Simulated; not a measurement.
A plane-wave DFT run (scalar-relativistic PAW potentials unless the input names others): input and command.

```yaml
crystal:
  lattice:
    - [0.0, 1.44213962, 1.44213962]
    - [1.44213962, 0.0, 1.44213962]
    - [1.44213962, 1.44213962, 0.0]
  atoms:
    - { symbol: Ga, position: [0.0825612329, 0.0825612329, -0.1993204482] }
    - { symbol: P, position: [0.75, 0.75, 0.75] }
basis:
  ecutwfc: 420
kpoints:
  mp_grid: { grid: [8, 8, 8] }
hamiltonian:
  xc: pbe
scf:
  occupations: { method: gaussian, width: 0.05 }
  max_iter: 80
output:
  forces: true
  eigenvalues: true
  stress: true
```

```bash
dft run input.yaml --threads 1 --pin off --max-ram 2560MiB --backend cpu --events-out ev --progress --plain --runs-dir out
```

Abridged log:
```
Pseudopotentials: kind: paw
Pseudopotential: Ga, paw, valence charge 13, recommended cutoff 420 eV (normal)
Pseudopotential: P, paw, valence charge 5, recommended cutoff 420 eV (normal)
Functional definition: PBE
Crystal: 2 atoms, lattice volume = 5.999 Å³
Basis set: ecut = 420 eV, 113 PW (Γ), exchange–correlation on 30×30×30 points (8 copies of the dense FFT grid, shifted against one another)
Bands: 13, of which v1, the nominal top of the filled ones, is band 9 counted from 1 (8 counted from 0)
Symmetry: 2 space group operations
Space group: Cm (ITA 8), of the structure as read, at distance tolerance 1.8e-5 Å
k-points: 150 of 512 (time reversal used)
Initial density: superposition of atomic densities (neutral atoms: chi_scale 0, normalization atom), corrected by the library's trained network
Initial wavefunctions: pseudopotential atomic-orbital guess
Functional: x = pbe(κ = 0.804, μ = 0.21951497), c = pbe(β = 0.06672455)
SCF iter   1: F=—  HF=-4801.405392 eV  |F-HF|=—  |Δ(HF+E_count)|=         —  Δρ=5.63e0  dr2=1.04e3  ethr=1.77e-3  ⟨swp⟩=41.2  Hψ=55907  notcnv=0  defer=2
SCF iter   2: F=—  HF=-4455.345918 eV  |F-HF|=—  |Δ(HF+E_count)|=    3.46e2  Δρ=1.95e0  dr2=9.25e1  ethr=1.77e-3  ⟨swp⟩=18.5  Hψ=20648  notcnv=0  defer=118
SCF iter   3: F=—  HF=-4386.051149 eV  |F-HF|=—  |Δ(HF+E_count)|=    6.93e1  Δρ=7.24e-1  dr2=9.35e0  ethr=1.77e-3  ⟨swp⟩=17.0  Hψ=22126  notcnv=0  defer=209
SCF iter   4: F=—  HF=-4385.748460 eV  |F-HF|=—  |Δ(HF+E_count)|=   3.03e-1  Δρ=1.56e-1  dr2=2.65e-1  ethr=1.77e-3  ⟨swp⟩=13.9  Hψ=14184  notcnv=0  defer=138
SCF iter   5: F=—  HF=-4385.901591 eV  |F-HF|=—  |Δ(HF+E_count)|=   1.53e-1  Δρ=5.03e-2  dr2=4.59e-2  ethr=1.47e-3  ⟨swp⟩=10.4  Hψ=9122  notcnv=0  defer=131
SCF iter   6: F=—  HF=-4385.883808 eV  |F-HF|=—  |Δ(HF+E_count)|=   1.78e-2  Δρ=1.45e-2  dr2=4.51e-3  ethr=2.55e-4  ⟨swp⟩=8.1  Hψ=7875  notcnv=0  defer=63
SCF iter   7: F=—  HF=-4385.883891 eV  |F-HF|=—  |Δ(HF+E_count)|=   8.25e-5  Δρ=3.42e-3  dr2=2.98e-4  ethr=2.50e-5  ⟨swp⟩=5.4  Hψ=6823  notcnv=0  defer=33
SCF iter   8: F=—  HF=-4385.884010 eV  |F-HF|=—  |Δ(HF+E_count)|=   1.19e-4  Δρ=6.75e-4  dr2=1.10e-5  ethr=1.65e-6  ⟨swp⟩=6.0  Hψ=6219  notcnv=0  defer=25
SCF iter   9: F=—  HF=-4385.884018 eV  |F-HF|=—  |Δ(HF+E_count)|=   7.42e-6  Δρ=7.97e-5  dr2=1.20e-7  ethr=6.12e-8  ⟨swp⟩=6.6  Hψ=7149  notcnv=0  defer=21
SCF iter  10: F=-4385.884018 eV  HF=-4385.884018 eV  |F-HF|=5.51e-9  |Δ(HF+E_count)|=   6.53e-7  Δρ=1.23e-5  dr2=2.13e-9  ethr=5.56e-10  ⟨swp⟩=50.6  Hψ=51113  notcnv=0
SCF 1 converged in 10 iterations: F = -4385.884018 eV  dr2 = 2.13e-9
SCF converged after 10 iterations
Free energy (F): -4385.884018 eV
Harris-Foulkes:  -4385.884018 eV  (|F-HF|=5.51e-9)
Internal energy: -4385.883477 eV  (E = F + TS)
E sigma→0 (E₀):  -4385.883748 eV
Entropy (-TS):   -0.000541 eV (-0.271 meV/atom)
Fermi energy:    67.921011 eV
--- Forces (eV/Å), atoms counted from 1 ---
  atom   1  Ga    -4.47265005    -4.47265005   -16.16499074
  atom   2  P      4.47265361     4.47265361    16.16495727
--- Stress (GPa, compression-positive) ---
     6360.703182   -1910.508151    1279.353733
    -1910.508151    6360.703182    1279.353733
     1279.353793    1279.353793    5881.779395
  P = ⅓ Tr σ = 6201.0619 GPa (62010.619 kbar)
```

Question: The run was meant for a cell not far from equilibrium. What is wrong with this input?

Answer: The fault is a lattice far too small (lattice vectors times 0.529). Setting it back cures it. The run converged all the same, with an energy at zero smearing 76.4 eV/atom above the reference's, pressure 6201.06 GPa, largest force 17.358 eV/Å, no gap on the mesh, so convergence alone doesn't show that an input is right. A reference run of the cell with lattice vectors 0.0000 2.7252 2.7252; 2.7252 0.0000 2.7252; 2.7252 2.7252 0.0000 Å and the atoms in their places converged with pressure 7.84 GPa, largest force 2.003 eV/Å, gap on the mesh 0.08 eV.

It took 9 s on 1 thread of Intel(R) Xeon(R) Processor @ 2.70GHz (shared host), peak memory 0.3 GiB.